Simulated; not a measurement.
**TiAu: what symmetry allows forces and stress to be**

```
Ti Au
1.0
     3.32226    0.00000    0.00000
     0.00000    3.32226    0.00000
     0.00000    0.00000    6.10292
Ti Au
2 2
Direct
  0.00000 0.50000 0.86450
  0.50000 0.00000 0.13550
  0.00000 0.52709 0.36034
  0.50000 0.00000 0.63966
```

The calculation used DFT PBE, scalar-relativistic, plane waves, PAW.

Cutoff 420 eV; k points 12×12×6 on the computed 4-atom cell (Γ-centred); Gaussian smearing, width 0.10 eV; no spin polarisation.

This distorted cell has space group Pm, with 2 operations.

Without a calculation: in which directions can each atom feel a force?

A force must be left unchanged by every operation that keeps its atom in place, so it lies in the space that those operations leave fixed. Atoms that the group maps onto each other feel forces of one size.
| atom | site symmetry | operations at the site | equivalent to atom | allowed force (Cartesian) |
| --- | --- | --- | --- | --- |
| Ti1 | m | 2 | 1 | in the plane normal to (1.00, 0.00, 0.00) |
| Ti2 | m | 2 | 2 | in the plane normal to (1.00, 0.00, 0.00) |
| Au3 | m | 2 | 3 | in the plane normal to (1.00, 0.00, 0.00) |
| Au4 | m | 2 | 4 | in the plane normal to (1.00, 0.00, 0.00) |

That leaves 8 independent force components of 12, tied by 2 conditions that the forces sum to zero, so 6 remain. A relaxation in this cell that keeps the symmetry moves the atoms in these directions alone.

And the stress tensor?

It must be invariant under the point group, which leaves 4 independent components: xz, xy vanish.

Do the computed values obey this?

Yes. Forces (eV/Å):
```
Ti1  0.000  0.057  0.113
Ti2  0.000  0.370 -0.147
Au3  0.000 -0.610 -0.033
Au4  0.000  0.184  0.068
```

Stress (GPa, compression positive, xx yy zz yz xz xy): 3.43 3.17 2.58 -0.26 0.00 0.00. The program imposes the same operations on density, forces and stress, so this confirms the analysis and is no independent test of the calculation.

Spin–orbit coupling is left out, which can shift energies with elements as heavy as these.

The PBE single point behind this (4 atoms in its input) needed 38 s of wall time on one thread (processor not recorded). The program was a development build.
